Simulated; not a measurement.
**Notes on FeCO₃**

```xyz
20
Lattice="0.0000 2.5324 8.5357 -2.1932 -1.2662 8.5357 2.1932 -1.2662 8.5357" Properties=species:S:1:pos:R:3 pbc="T T T"
Fe    0.0000    0.0000    0.0000
Fe    0.0000    0.0000   12.8035
Fe    0.0000    0.0000    6.4017
Fe    0.0000    0.0000   19.2052
C     0.0000    0.0000    3.2009
C     0.0000    0.0000   16.0044
C     0.0000    0.0000    9.6026
C     0.0000    0.0000   22.4061
O    -0.9321   -1.2662   11.7365
O     1.2611    0.0000   16.0044
O     1.5626   -0.1741   11.7365
O    -0.6305    1.0921   16.0044
O    -0.6305   -1.0921   16.0043
O    -0.6305    1.4403   11.7365
O    -1.2611    0.0000    9.6026
O     0.9321    1.2662   13.8704
O     0.6305   -1.0921    9.6026
O    -1.5626    0.1741   13.8704
O     0.6305   -1.4403   13.8704
O     0.6305    1.0921    9.6026
```

Level: PBE, no spin polarisation; 420 eV; 6×6×6 Γ-centred mesh; fermi-dirac occupations (width 0.1 eV); the program, fixed geometry.

Task: What is the band gap?

Result: The gap is 0.91 eV, indirect (the least direct gap found is 1.00 eV).

Task: Where is the largest force?

Result: The largest is on O9 (and as large on other atoms): 1.50 eV/Å, components (1.50, 0.00, 0.00). It makes 180° with the line to a nearest neighbour, C5 at 1.26 Å, pointing away from it.

Task: What does the stress say?

Result: The pressure is 42.6 GPa (compression positive), so with the atoms held at these fractions the cell would first expand; the forces are large, so a full relaxation may end otherwise. The principal stresses 35.8, 45.9, 45.9 GPa differ, so its shape would change too.

Task: Which orbitals make up the band edges?

Result: Within 0.7 eV of the edges, the states project mainly on Fe d (86 %) below the gap and on Fe d (66 %) and O p (17 %) above it.

Task: Which element gives electrons and which takes them?

Result: Bader charges in e: Fe +1.28, C +2.26, O -1.18. In the mean C gives up most and O takes most.

Origin: a database entry at a rescaled volume. Caveats: no spin polarisation, so a magnetic state may lie lower; atoms or cell far from equilibrium.

Time and hardware: the run behind this (20 atoms in its input) needed 36 s (wall time) on 4 threads (processor not recorded). The program was a development build.
